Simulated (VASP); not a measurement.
# MgF2 (Pa-3) in VASP: settings compared, part 3 of 3

VASP 6.6.1. Earlier steps stand in the parts before.

## 6. Single point, r2SCAN

INCAR

```
SYSTEM = MgF2
PREC     = Accurate       ! precision mode
ENCUT    = 520            ! plane-wave cutoff, eV
EDIFF    = 1E-6           ! SCF threshold, eV
ISMEAR   = 0              ! smearing method
SIGMA    = 0.02           ! smearing width, eV
LREAL    = .FALSE.        ! projectors in reciprocal space
LASPH    = .TRUE.         ! aspherical terms in the spheres
NELM     = 60             ! most SCF steps
ALGO     = Normal         ! electronic algorithm
ISIF     = 2              ! what is computed and relaxed
LWAVE    = .FALSE.        ! write WAVECAR
LCHARG   = .FALSE.        ! write CHGCAR
METAGGA  = R2SCAN         ! meta-GGA
LMIXTAU  = .TRUE.
```

KPOINTS

```
Automatic mesh
0
G
  4 4 4
  0 0 0
```

POSCAR

```
MgF2
1.0
    4.9368700000      0.0000000000      0.0000000000
    0.0000000000      4.9368700000      0.0000000000
    0.0000000000      0.0000000000      4.9368700000
Mg F
4 8
Direct
    0.0000000000      0.5000000000      0.5000000000
    0.5000000000      0.5000000000      0.0000000000
    0.5000000000      0.0000000000      0.5000000000
    0.0000000000      1.0000000000      0.0000000000
    0.3404000000      0.1596000000      0.8404000000
    0.1596000000      0.8404000000      0.3404000000
    0.8404000000      0.3404000000      0.1596000000
    0.6596000000      0.6596000000      0.6596000000
    0.3404000000      0.3404000000      0.3404000000
    0.1596000000      0.6596000000      0.8404000000
    0.8404000000      0.1596000000      0.6596000000
    0.6596000000      0.8404000000      0.1596000000
```

Potentials or basis: VASP PAW PBE potentials, release 64 (Mg, F).

The run is started by

```console
cat potpaw_PBE.64/Mg/POTCAR potpaw_PBE.64/F/POTCAR > POTCAR
mpirun -np 1 vasp_std > vasp.out
```

OUTCAR:

```text
SYSTEM = MgF2
   PREC = Accurate
   ENCUT = 520
   EDIFF = 1E-6
   ISMEAR = 0
   LREAL = .FALSE.
   LASPH = .TRUE.
   NELM = 60
   ISIF = 2
   METAGGA = R2SCAN

 ion  position               nearest neighbor table
   1  0.000  0.500  0.500-   6 2.02   7 2.02   8 2.02   9 2.02  10 2.02  11 2.02   2 3.49   3 3.49
                             4 3.49   2 3.49   4 3.49   3 3.49   4 3.49   4 3.49   2 3.49   3 3.49
   2  0.500  0.500  0.000-   5 2.02   7 2.02   8 2.02   9 2.02  10 2.02  12 2.02   1 3.49   3 3.49
                             4 3.49   1 3.49   3 3.49   3 3.49   4 3.49   3 3.49   1 3.49   4 3.49
   3  0.500  0.000  0.500-   5 2.02   6 2.02   8 2.02   9 2.02  11 2.02  12 2.02   1 3.49   2 3.49
                             4 3.49   2 3.49   4 3.49   1 3.49   2 3.49   2 3.49   1 3.49   4 3.49
   4  0.000  0.000  0.000-   5 2.02   6 2.02   7 2.02  10 2.02  11 2.02  12 2.02   1 3.49   2 3.49
                             3 3.49   1 3.49   3 3.49   1 3.49   2 3.49   1 3.49   2 3.49   3 3.49
   5  0.340  0.160  0.840-   2 2.02   3 2.02   4 2.02
   6  0.160  0.840  0.340-   1 2.02   3 2.02   4 2.02
   7  0.840  0.340  0.160-   1 2.02   2 2.02   4 2.02
   8  0.660  0.660  0.660-   1 2.02   2 2.02   3 2.02
   9  0.340  0.340  0.340-   1 2.02   2 2.02   3 2.02
  10  0.160  0.660  0.840-   1 2.02   2 2.02   4 2.02
  11  0.840  0.160  0.660-   1 2.02   3 2.02   4 2.02
  12  0.660  0.840  0.160-   2 2.02   3 2.02   4 2.02

  LATTYP: Found a simple cubic cell.
 ALAT       =     4.9368700000

  Lattice vectors:

 A1 = (   4.9368700000,   0.0000000000,   0.0000000000)
 A2 = (   0.0000000000,   4.9368700000,   0.0000000000)
 A3 = (   0.0000000000,   0.0000000000,   4.9368700000)

Analysis of symmetry for initial positions (statically):
=====================================================================
 Subroutine PRICEL returns:
 Original cell was already a primitive cell.

 Routine SETGRP: Setting up the symmetry group for a
 simple cubic supercell.

 Subroutine GETGRP returns: Found 24 space group operations
 (whereof  6 operations were pure point group operations)
 out of a pool of 48 trial point group operations.

The static configuration has the point symmetry S_6 .
[... 157 lines left out ...]
 NGX is ok and might be reduce to    40
   NGX = 19   NGY = 19   NGZ = 19

 number of electron      63.9999987 magnetization

 Free energy of the ion-electron system (eV)
  ---------------------------------------------------
  ext. energy  EPLUGINS =         0.00000000
  ---------------------------------------------------
  free energy    TOTEN  =       -86.96560920 eV

  energy without entropy =      -86.96560920  energy(sigma->0) =      -86.96560920

 E-fermi :  -0.9346     XC(G=0): -10.7778

 val. band max:       -1.0590299862   @ k =   0.0000   0.0000   0.0000
 cond. band min:       6.9229113238   @ k =   0.0000   0.0000   0.0000
 fundamental gap:      7.9819413100
 Fermi energy:        -0.9346492268

 k-point     1 :       0.0000    0.0000    0.0000
  band No.  band energies     occupation
      1     -23.0814      2.00000
      2     -22.3025      2.00000
      3     -22.3025      2.00000
      4     -22.3025      2.00000
      5     -22.0957      2.00000
      6     -22.0957      2.00000
[... 451 lines left out ...]
     38      12.1260      0.00000
     39      12.1260      0.00000

------------------------ aborting loop because EDIFF is reached ----------------------------------------

  FORCE on cell =-STRESS in cart. coord.  units (eV):
  Direction    XX          YY          ZZ          XY          YZ          ZX
  --------------------------------------------------------------------------------------
  -------------------------------------------------------------------------------------
  Total       -1.0148634     -1.0148634     -1.0148634      0.0000000      0.0000000     -0.0000000
  in kB      -13.5133527    -13.5133527    -13.5133527      0.0000000      0.0000000     -0.0000000
  external PRESSURE =     -13.5133527 kB  Pullay stress =       0.0000000 kB

 VOLUME and BASIS-vectors are now :
 -----------------------------------------------------------------------------
  energy-cutoff  :      520.00
  volume of cell :      120.32
      direct lattice vectors                 reciprocal lattice vectors
     4.936870000  0.000000000  0.000000000     0.202557491  0.000000000  0.000000000
     0.000000000  4.936870000  0.000000000     0.000000000  0.202557491  0.000000000
     0.000000000  0.000000000  4.936870000     0.000000000  0.000000000  0.202557491

 POSITION                                       TOTAL-FORCE (eV/Angst)
 -----------------------------------------------------------------------------------
      0.00000      2.46843      2.46843         0.000000      0.000000     -0.000000
      2.46843      2.46843      0.00000         0.000000      0.000000     -0.000000
      2.46843      0.00000      2.46843         0.000000      0.000000     -0.000000
      0.00000      0.00000      0.00000         0.000000      0.000000     -0.000000
      1.68051      0.78792      4.14895         0.004790     -0.004790      0.004790
      0.78792      4.14895      1.68051        -0.004790      0.004790      0.004790
      4.14895      1.68051      0.78792         0.004790      0.004790     -0.004790
      3.25636      3.25636      3.25636        -0.004790     -0.004790     -0.004790
      1.68051      1.68051      1.68051         0.004790      0.004790      0.004790
      0.78792      3.25636      4.14895        -0.004790     -0.004790      0.004790
      4.14895      0.78792      3.25636         0.004790     -0.004790     -0.004790
      3.25636      4.14895      0.78792        -0.004790      0.004790     -0.004790
 -----------------------------------------------------------------------------------
    total drift:                                0.000000     -0.000000      0.000000

  FREE ENERGIE OF THE ION-ELECTRON SYSTEM (eV)
  ---------------------------------------------------
  free  energy   TOTEN  =       -86.9656092044 eV

  energy  without entropy=      -86.9656092044  energy(sigma->0) =      -86.96560920
```

OSZICAR:

```text
N       E                     dE             d eps       ncg     rms          rms(c)
DAV:   1     0.395946336301E+03    0.39595E+03   -0.37483E+04   898   0.160E+03
DAV:   2    -0.893572055354E+02   -0.48530E+03   -0.47584E+03  1067   0.370E+02
DAV:   3    -0.110343372093E+03   -0.20986E+02   -0.20939E+02   998   0.807E+01
DAV:   4    -0.110478474892E+03   -0.13510E+00   -0.13506E+00   977   0.740E+00
[... 11 lines left out ...]
DAV:  16    -0.869655507719E+02   -0.18038E-02   -0.22864E-04   928   0.139E-01    0.525E-02
DAV:  17    -0.869656314792E+02   -0.80707E-04   -0.17301E-05   984   0.341E-02    0.548E-02
DAV:  18    -0.869656045588E+02    0.26920E-04   -0.48031E-05   928   0.465E-02    0.254E-02
DAV:  19    -0.869656085216E+02   -0.39628E-05   -0.32278E-05   907   0.414E-02    0.513E-03
DAV:  20    -0.869656092044E+02   -0.68271E-06   -0.19785E-06   653   0.104E-02
   1 F= -.86965609E+02 E0= -.86965609E+02  d E =-.844183E-20
```

stdout:

```text
POSCAR found type information on POSCAR MgF
 POSCAR found :  2 types and      12 ions
 scaLAPACK will be used
 -----------------------------------------------------------------------------
|                                                                             |
|                                                                             |
|     You enforced a specific xc type in the INCAR file but a different       |
|     I HOPE YOU KNOW WHAT YOU ARE DOING!                                     |
|                                                                             |
 -----------------------------------------------------------------------------

 LDA part: xc-table for (None), standard interpolation
 POSCAR, INCAR and KPOINTS ok, starting setup
 FFT: planning ... GRIDC
 FFT: planning ... GRID_SOFT
 FFT: planning ... GRID
 WAVECAR not read
 entering main loop
```

Wall time 3.2 min (1 thread of Intel Xeon Platinum 8488C (Sapphire Rapids), shared host); peak memory 0.26 GiB.

Results:

| Item | Value |
| --- | --- |
| Free energy | -86.9656 eV |
| Pressure | -1.4 GPa |
| Largest force | 0.008 eV/Å |
| Band gap on the k mesh | 7.98 eV, direct |

Forces in eV/Å, atoms in the order of the input:
```
Mg   0.000  0.000  0.000
Mg   0.000  0.000  0.000
Mg   0.000  0.000  0.000
Mg   0.000  0.000  0.000
F    0.005 -0.005  0.005
F   -0.005  0.005  0.005
F    0.005  0.005 -0.005
F   -0.005 -0.005 -0.005
F    0.005  0.005  0.005
F   -0.005 -0.005  0.005
F    0.005 -0.005 -0.005
F   -0.005  0.005 -0.005
```

Caveat: the PAW data sets were made with another functional, which shifts forces and pressure a little. r2SCAN opens gaps a little over a GGA but as a rule still falls short of measured ones.

## 7. Overview

| level | potentials or basis | k mesh | cutoff (eV) | smearing | gap on the mesh (eV) | pressure (GPa) |
| --- | --- | --- | --- | --- | --- | --- |
| PBEsol | VASP PAW PBE potentials, release 64 (Mg, F) | 4 × 4 × 4 | 700 | gaussian 0.02 eV | 6.87 | 0.0 |
| PBEsol | VASP PAW PBE potentials, release 64 (Mg, F) | 6 × 6 × 6 | 520 | gaussian 0.02 eV | 6.86 | 0.2 |
| PBEsol | VASP PAW PBE potentials, release 64 (Mg, F) | 4 × 4 × 4 | 520 | gaussian 0.5 eV | 6.86 | 0.2 |
| PBEsol | VASP PAW PBE potentials, release 64 (Mg, F_h) | 4 × 4 × 4 | 900 | gaussian 0.02 eV | 6.87 | -0.6 |
| r2SCAN | VASP PAW PBE potentials, release 64 (Mg, F) | 4 × 4 × 4 | 520 | gaussian 0.02 eV | 7.98 | -1.4 |

Alike in all rows: task single point; no spin polarisation; cell as given.

Caveats: the PAW data sets were made with another functional, which shifts forces and pressure a little; the cutoff is under 1.25 times the usual one of these potentials, so pressure, stress and relaxed cells hold a basis-set (Pulay) error (some runs).

Absolute energies hang on the potentials; compare differences alone.
